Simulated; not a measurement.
**In2SbAs under changes of volume**

One of the cells (33.024 Å³/atom); the others are scaled copies at fixed shape and fractional positions:

```
Sb In As
1.0
     2.26983    1.31049    7.40137
    -2.26983    1.31049    7.40137
     0.00000   -2.62098    7.40137
Sb In As
1 2 1
Direct
  0.62469 0.62469 0.62469
  0.49513 0.49513 0.49513
  0.00491 0.00491 0.00491
  0.12526 0.12526 0.12526
```

The cell comes from a database or a generator and needn't be the stable form of this composition.

```yaml
Program: an electronic-structure code
Functional: r2SCAN
Potentials_or_basis: built-in PAW
Cutoff: "500 eV (not typed: the program's choice for these potentials)"
k_mesh: 7 × 7 × 7
Occupations: fermi-dirac, width 0.05 eV
Spin: no spin polarisation
```

```tsv
volume (Å³/atom)	energy over the lowest point (meV/atom)	pressure (GPa)	largest force (eV/Å)
31.043	3.12	1.3	0.077
31.703	0.00	0.2	0.049
32.364	1.23	-0.8	0.038
33.024	?	?	?
33.685	14.83	-2.4	0.049
34.345	26.37	-3.1	0.058
35.006	40.59	-3.7	0.077
```

Problem. What does the run at 33.024 Å³/atom give?

Solution. Energy over the lowest point 6.32 meV/atom; pressure -1.7 GPa; largest force 0.044 eV/Å.

Worked out: A Birch-Murnaghan fit of order 3 (a polynomial in V^(-2/3)) to the other rows has its minimum at 31.84 Å³/atom with B0 = V·E''(V) = 50 GPa and B' = 4.8 at fixed shape and positions, which overstates the stiffness. It gives 6.32 meV/atom at 33.024 Å³/atom, against the run's 6.32, and -dE/dV = -1.7 GPa, against -1.7.

Energies are extrapolated to zero smearing.

Caveats: the PAW data sets come from PBE, with cores solved anew for the run's functional, which leaves a small shift of forces and pressure.

Cost: 7 timed runs behind this (r2SCAN single point; inputs of 4 atoms) took 18 to 27 s of wall time each (median 19 s), on 2 threads of Arm Neoverse V2. Launch command: `dft run input.yaml --threads 2 --pin off --max-ram 5632MiB --backend cpu --events-out ev --progress --plain --runs-dir out`. The hosts were shared, and the program was a development build.
